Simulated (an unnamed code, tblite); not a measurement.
PbIF: GFN2-xTB, run from Python

These are simulated results from tblite 0.8.0, not measurements. The cell began as a measured structure and was relaxed with r2SCAN+rVV10 in plane waves (unnamed code). All runs are without spin polarisation.

The symmetry is P4/nmm (No. 129, tetragonal); a = 4.211 Å, c = 8.893 Å in the conventional setting, 26.29 Å³ an atom. Around Pb lie 4 F at 2.55 Å and 4 I at 3.36 Å; around I lie 4 Pb at 3.36 Å; around F lie 4 Pb at 2.55 Å.

tblite solves periodic systems at the zone centre alone, so the script builds a cluster of 2×2×1 conventional cells (24 atoms), which folds in a coarse mesh of k points.

The script, run.py:

```python
import json
from ase import Atoms
from ase.build import make_supercell
from ase.units import Bohr, GPa, Hartree
from tblite.interface import Calculator

atoms = Atoms(['Pb', 'Pb', 'I', 'I', 'F', 'F'],
              cell=[[4.2113156, 0.0, 0.0], [0.0, 4.2113156, 0.0], [0.0, 0.0, 8.89295105]],
              scaled_positions=[[0.5, 0.0, 0.160846954], [0.0, 0.5, 0.839153046], [0.5, 0.0, 0.665289293], [0.0, 0.5, 0.334710707], [0.0, 0.0, 0.0], [0.5, 0.5, 0.0]],
              pbc=True)
cluster = make_supercell(atoms, [[2, 0, 0], [0, 2, 0], [0, 0, 1]])
calc = Calculator('GFN2-xTB', cluster.numbers, cluster.positions / Bohr, lattice=cluster.cell[:] / Bohr, periodic=cluster.pbc)
calc.set('temperature', 0.02 / Hartree)
calc.set('max-iter', 150)
res = calc.singlepoint()
levels = res.get('orbital-energies') * Hartree
nv = round(res.get('orbital-occupations').sum() / 2)
cells = len(cluster) // len(atoms)
out = {'energy_per_cell': res.get('energy') * Hartree / cells, 'homo': levels[nv - 1], 'lumo': levels[nv],
       'stress': (-res.get('virial') * Hartree / cluster.get_volume() / GPa).tolist(), 'charges': res.get('charges')[:len(atoms)].tolist(), 'electrons': 2 * nv / cells}
json.dump(out, open('results.json', 'w'))
for key, value in out.items():
    print(key, value)
```

Command: `python run.py`.

Output:

```
------------------------------------------------------------
  cycle        total energy    energy error   density error
------------------------------------------------------------
      1     -87.04187851881  -8.7081949E+01   3.0679736E-01
      2     -87.83563353288  -7.9375501E-01   1.0535796E-01
      3     -87.86898295044  -3.3349418E-02   3.5252438E-02
      4     -87.87145632714  -2.4733767E-03   2.4225658E-02
      5     -87.87181745911  -3.6113198E-04   6.0943462E-03
      6     -87.87168625790   1.3120122E-04   4.3415504E-03
      7     -87.87186669565  -1.8043775E-04   9.9187600E-04
      8     -87.87187176106  -5.0654126E-06   2.2986078E-04
      9     -87.87187198213  -2.2107074E-07   2.0792495E-05
     10     -87.87187198331  -1.1809931E-09   5.0036757E-06
------------------------------------------------------------

energy_per_cell -597.7788573054276
homo -12.13751544998102
lumo -7.309735496461492
stress [[1.6037619889201038, -9.22627042282267e-07, -3.406550537343281e-06], [-9.22627042405146e-07, 1.6037619889201156, 3.4065505483245944e-06], [-3.406550537464276e-06, 3.406550548299632e-06, 2.587696393426736]]
charges [0.6711482484362703, 0.6711468041931741, -0.2838307573913229, -0.2838311215495828, -0.3873169450592884, -0.3873162131566299]
electrons 36.0
```

The cycle table is in hartree for the whole cluster, and the lines after it are in eV (the energy for one cell). The printed stress is in GPa and positive in compression, and the pressure is its mean diagonal.

GFN2-xTB gives a gap of 4.83 eV. On the same cell, plane-wave PBE (unnamed code, 6×6×4 k points and the special points) gives a gap of 1.81 eV and r2SCAN a gap of 2.18 eV; on shared hosts these took about 14 and 29 core-seconds on the 6-atom cell. Spin-orbit coupling, left out in all these runs, can cut or reorder the gap by tenths of an eV, up to about 1 eV with Pb or Bi. xTB was fitted to molecules, so gaps, charges and pressures of solids can be far off, and the gap also depends on the size of the cluster.

The same script was run on cells scaled at fixed shape and fractional coordinates:

| volume (Å³/atom) | energy (meV/atom) | pressure (GPa, positive in compression) | gap (eV) |
| --- | --- | --- | --- |
| 23.13 | 100.9 | 9.07 | 5.57 |
| 24.71 | 33.1 | 4.94 | 5.18 |
| 26.29 | 0.0 | 1.93 | 4.83 |
| 27.86 | -7.8 | -0.19 | 4.43 |
| 29.44 | 0.2 | -1.40 | 4.06 |

A Birch-Murnaghan fit puts the minimum at 27.77 Å³/atom, 5.6 % above the given cell, with a bulk modulus of 30.2 GPa at fixed shape.

xTB was fitted mostly to molecules, and a small cluster samples few k points, so gaps, pressures and kinks along a curve can be far from a solid's.

No spin-orbit coupling is included; it can move band edges with weight on the heavy atoms by tenths of an eV.
